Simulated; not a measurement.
# V2H: squeezing one contact

The task here is to estimate one member of a computed series from the others.

Program: an electronic-structure code. Level of theory: DFT PBEsol, with the methods named in each step. These are calculated values, not measurements.

### The system as given

It takes space group C2/m (No. 12, monoclinic). The conventional cell has a = 4.427 Å, b = 2.939 Å, c = 4.429 Å, α = 90.00°, β = 97.32°, γ = 90.00°. V (site symmetry m) has 1 H at 1.79 Å in its first shell of neighbours. H (site symmetry 2/m) is surrounded by 2 V at 1.79 Å.

As a file:

```
CELL_PARAMETERS angstrom
2.21345 -1.46955 0.00000
2.21345 1.46955 0.00000
-0.56451 0.00000 4.39284
ATOMIC_POSITIONS crystal
V 0.26961 0.26961 0.73227
V 0.73039 0.73039 0.26773
H 0.00000 0.00000 0.00000
```

Atoms are numbered in the order of the input: V1, V2, H3.

Set-up of the first run:

input.yaml

```yaml
crystal:
  lattice:
    - [2.2134513256, -1.46954831, 0.0]
    - [2.2134513256, 1.46954831, 0.0]
    - [-0.5645115666, 0.0, 4.3928436016]
  atoms:
    - { symbol: V, position: [0.26961029, 0.26961029, 0.73227002] }
    - { symbol: V, position: [0.73038971, 0.73038971, 0.26772998] }
    - { symbol: H, position: [0.0, 0.0, 0.0] }
kpoints:
  mp_grid: { grid: [11, 11, 6] }
scf:
  occupations: { method: fermi_dirac, width: 0.05 }
hamiltonian:
  xc: pbesol
  pseudopotentials: { kind: paw }
output:
  forces: true
  stress: true
  eigenvalues: true
  populations: true
```

On the command line:

```console
$ dft run input.yaml --threads 1 --pin off --max-ram 3072MiB --backend cpu --events-out ev --progress --plain --runs-dir out
```

Among the steps run: Shortest bond scaled by 1, PAW; Shortest bond scaled by 1.12, PAW; Shortest bond scaled by 0.95, PAW; Shortest bond scaled by 0.7, PAW; Shortest bond scaled by 0.62, PAW; Shortest bond scaled by 0.62, PAW (source dft).

One table of the session follows, with a row left open; its other results are not shown here.

| method | length (Å) | F from the given length (eV/cell) | force along the bond (eV/Å) | pressure (GPa) | largest force (eV/Å) |
| --- | --- | --- | --- | --- | --- |
| PAW | 1.108 | 4.709 | 20.787 | 29.54 | 20.814 |
| PAW | 1.251 | 2.391 | 12.265 | 14.55 | 12.339 |
| PAW | 1.697 | ? | ? | ? | ? |
| PAW | 1.786 | 0.000 | 0.026 | -4.52 | 0.052 |
| PAW | 2.001 | 0.162 | -1.424 | -2.62 | 1.683 |
| PAW (source dft) | 1.108 | – | 20.910 | 29.88 | 20.935 |

**Question.** Estimate the row for PAW, 1.697.

The run gave: F from the given length (eV/cell): 0.040; force along the bond (eV/Å): 0.911; pressure (GPa): -4.14; largest force (eV/Å): 0.941.

Timing: 6 timed runs behind this (inputs of 3 atoms) took 3.2 to 12 s of wall time each (median 5.4 s), on one thread of Intel Xeon 6975P-C (Granite Rapids). The hosts were shared, and the program was a development build.
